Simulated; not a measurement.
**SnSb2Te4: the cell at several levels of theory**

The task here is to estimate one member of a computed series from the others.

The runs shown are made with an electronic-structure code. PAW datasets, plane waves, zero pressure. (Simulation; spin polarisation is off.)

## The cell

Space group R-3m (No. 166), trigonal; a = 4.310 Å, c = 41.700 Å in the conventional setting, 31.94 Å³ an atom. Around Sn lie 6 Te at 3.23 Å; around Sb lie 6 Te at 3.18–3.23 Å; around Te lie 3 Te at 3.03 Å and 3 Sb at 3.18 Å; around Te lie 3 Sn at 3.23 Å and 3 Sb at 3.23 Å.

Coordinates:

```cif
data_structure
_symmetry_space_group_name_H-M 'R-3m:H'
_symmetry_Int_Tables_number 166
_cell_length_a 4.3100
_cell_length_b 4.3100
_cell_length_c 41.7000
_cell_angle_alpha 90.000
_cell_angle_beta 90.000
_cell_angle_gamma 120.000
_cell_volume 670.84
loop_
_atom_site_label
_atom_site_type_symbol
_atom_site_symmetry_multiplicity
_atom_site_Wyckoff_symbol
_atom_site_fract_x
_atom_site_fract_y
_atom_site_fract_z
_atom_site_occupancy
Sn1 Sn 3 a 0.00000 0.00000 0.00000 1
Sb1 Sb 6 c 0.33333 0.66667 0.09867 1
Te1 Te 6 c 0.00000 0.00000 0.14600 1
Te2 Te 6 c 0.00000 0.00000 0.28400 1
```

The first run:

input.yaml

```yaml
crystal:
  lattice:
    - [2.155, 1.2441898301, 13.9]
    - [-2.155, 1.2441898301, 13.9]
    - [0.0, -2.4883796602, 13.9]
  atoms:
    - { symbol: Sn, position: [0.0, 0.0, 0.0] }
    - { symbol: Sb, position: [0.432, 0.432, 0.432] }
    - { symbol: Sb, position: [0.568, 0.568, 0.568] }
    - { symbol: Te, position: [0.146, 0.146, 0.146] }
    - { symbol: Te, position: [0.854, 0.854, 0.854] }
    - { symbol: Te, position: [0.284, 0.284, 0.284] }
    - { symbol: Te, position: [0.716, 0.716, 0.716] }
kpoints:
  mp_grid: { grid: [6, 6, 6] }
hamiltonian:
  xc: pbe
scf:
  occupations: { method: fermi_dirac, width: 0.02 }
relax:
  f_tol: 0.005
  cell: {}
```

The run is started by

```console
$ dft run input.yaml --threads 4 --pin off --max-ram 7372MiB --backend cpu --events-out ev --progress --plain --runs-dir out
```

Among the steps run: Relaxing with PBE; Relaxation with r2SCAN; PBEsol: cell and atoms; Relaxation with LDA.

One of the session's tables, all rows but one given; the rest of the session is left out.

It belongs to the step «The cells side by side». 

```
 level  a (Å)   c (Å)  volume (Å³/atom)
   PBE  4.383  43.031            34.092
r2SCAN      ?       ?                 ?
PBEsol  4.318  40.896            31.442
   LDA  4.291  40.386            30.668
```

Q: Estimate the row for r2SCAN from the others.

The run gave: a (Å): 4.355; c (Å): 43.170; volume (Å³/atom): 33.764. In the column «a (Å)» it lies between PBEsol (4.318) and PBE (4.383).

Wall time of the runs with 7 atoms in the input: LDA relaxation, 21 s; PBEsol relaxation, 28 s; PBE relaxation, 29 s; r2SCAN relaxation, 36 s. They ran on 4 threads of Intel Xeon 6975P-C (Granite Rapids). Each time covers all that its run computed. The hosts were shared with other jobs. The program was a development build.
